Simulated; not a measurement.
## RbYP2O7: gradients before and after relaxing the atoms

Start: a measured structure from the Crystallography Open Database (COD), taken as it stands.

```
Rb Y P O
1.0
     7.70600    0.00000    0.00000
     0.00000   10.92700    0.00000
    -2.28369    0.00000    8.34206
Rb Y P O
4 4 8 28
Direct
  0.19110 0.31870 0.05770
  0.80890 0.81870 0.44230
  0.80890 0.68130 0.94230
  0.19110 0.18130 0.55770
  0.23450 0.59750 0.75050
  0.76550 0.09750 0.74950
  0.76550 0.40250 0.24950
  0.23450 0.90250 0.25050
  0.43660 0.63830 0.18460
  0.56340 0.13830 0.31540
  0.56340 0.36170 0.81540
  0.43660 0.86170 0.68460
  0.12930 0.90020 0.81590
  0.87070 0.40020 0.68410
  0.87070 0.09980 0.18410
  0.12930 0.59980 0.31590
  0.33410 0.92990 0.80400
  0.66590 0.42990 0.69600
  0.66590 0.07010 0.19600
  0.33410 0.57010 0.30400
  0.07230 0.73100 0.24600
  0.92770 0.23100 0.25400
  0.92770 0.26900 0.75400
  0.07230 0.76900 0.74600
  0.62430 0.57800 0.23880
  0.37570 0.07800 0.26120
  0.37570 0.42200 0.76120
  0.62430 0.92200 0.73880
  0.15100 0.59750 0.48870
  0.84900 0.09750 0.01130
  0.84900 0.40250 0.51130
  0.15100 0.90250 0.98870
  0.34200 0.61140 0.01460
  0.65800 0.11140 0.48540
  0.65800 0.38860 0.98540
  0.34200 0.88860 0.51460
  0.00800 0.50180 0.21630
  0.99200 0.00180 0.28370
  0.99200 0.49820 0.78370
  0.00800 0.99820 0.71630
  0.45850 0.77490 0.22650
  0.54150 0.27490 0.27350
  0.54150 0.22510 0.77350
  0.45850 0.72510 0.72650
```

Sites (sets of like atoms) are named by element and the number of their first atom in this list.

All values are calculated (DFT, PBE, plane waves and PAW, scalar-relativistic, 420 eV cutoff, Γ-centred 4×3×3 k-points, Fermi–Dirac smearing 0.02 eV), not measured.

The largest force at the start is 3.2 eV/Å. Relaxing the ions at fixed cell moves them by 0.136 Å at most (atom 32, O) and 0.078 Å rms.

```tsv
site	atom	moved (Å)	first shell before	first shell after	V_zz before (10²¹ V/m²)	η before
Rb	1	0.033	10 O at 2.89–3.52 Å; also 1 O at 3.89 Å	10 O at 2.91–3.54 Å; also 2 O at 3.95–4.03 Å	-4.37	0.16
Y	5	0.040	6 O at 2.18–2.27 Å	6 O at 2.19–2.27 Å	3.63	0.88
P9	9	0.067	4 O at 1.49–1.64 Å	4 O at 1.52–1.64 Å	5.03	0.41
P13	13	0.040	4 O at 1.46–1.64 Å	4 O at 1.52–1.63 Å	5.40	0.68
O17	17	0.060	2 P at 1.64 Å, angle 126°	2 P at 1.63–1.64 Å, angle 126°	11.95	0.70
O21	21	0.056	1 P at 1.57 Å, 1 Y at 2.25 Å, angle 131°	1 P at 1.54 Å, 1 Y at 2.27 Å, angle 132°	9.29	0.24
O25	25	0.133	1 P at 1.55 Å, 1 Y at 2.19 Å, angle 143°	1 P at 1.53 Å, 1 Y at 2.24 Å, angle 139°	8.84	0.11
O29	29	0.136	1 P at 1.46 Å, 1 Y at 2.18 Å, angle 170°	1 P at 1.52 Å, 1 Y at 2.19 Å, angle 162°	7.44	0.10
O33	33	0.052	1 P at 1.49 Å, 1 Y at 2.22 Å, angle 169°	1 P at 1.52 Å, 1 Y at 2.23 Å, angle 165°	7.96	0.15
O41	41	0.064	1 P at 1.53 Å, 1 Y at 2.27 Å, angle 125°	1 P at 1.53 Å, 1 Y at 2.25 Å, angle 129°	8.80	0.28
```

**Question.** What are V_zz and η after the relaxation?

**Answer.** 

```csv
site,atom,V_zz after,η after,change of V_zz
Rb,1,-3.66,0.19,+0.71
Y,5,4.07,0.64,+0.44
P9,9,5.21,0.10,+0.18
P13,13,4.90,0.10,-0.50
O17,17,12.74,0.56,+0.79
O21,21,8.62,0.18,-0.67
O25,25,8.66,0.16,-0.18
O29,29,8.83,0.20,+1.39
O33,33,8.91,0.08,+0.95
O41,41,8.77,0.18,-0.03
```

The largest change of V_zz is on O29, from 7.44 to 8.83. The whole tensor moves most on Y, by 2.77 along its most changed direction. In per cent, |V_zz| changes by -16 on Rb, +12 on Y, -9 to +4 on P, -7 to +19 on O (all sites that start above 0.5). Where |V_zz| stays above 0.1, η moves most on P13, from 0.68 to 0.10. The table leaves out 1 of the 11 sites, with |V_zz| up to 8.66; their tensors move by 0.45 at most along any direction. The statements above cover all sites. Forces this large mark an entry whose positions are poorly determined or wrongly transcribed.

Without spin–orbit coupling (the program notes it for Rb and Y) the gradients can shift by some per cent, and by up to a factor of two, as the program warns.
Before: The database positions are far from the calculated equilibrium, so these values describe the entry as written and may be far from the real compound's.
After: The database positions were far from equilibrium, so the relaxed structure may not be the compound's real one.

Timing: of two timed runs behind this (inputs of 44 atoms), the shorter needed 83 s of wall time and the longer 6.6 min, on 4 threads of Arm Neoverse V1. Launch command: `dft run input.yaml --threads 4 --pin off --max-ram 8192MiB --backend cpu --events-out ev --progress --plain --runs-dir out`. The hosts were shared with other jobs. The program was a development build.
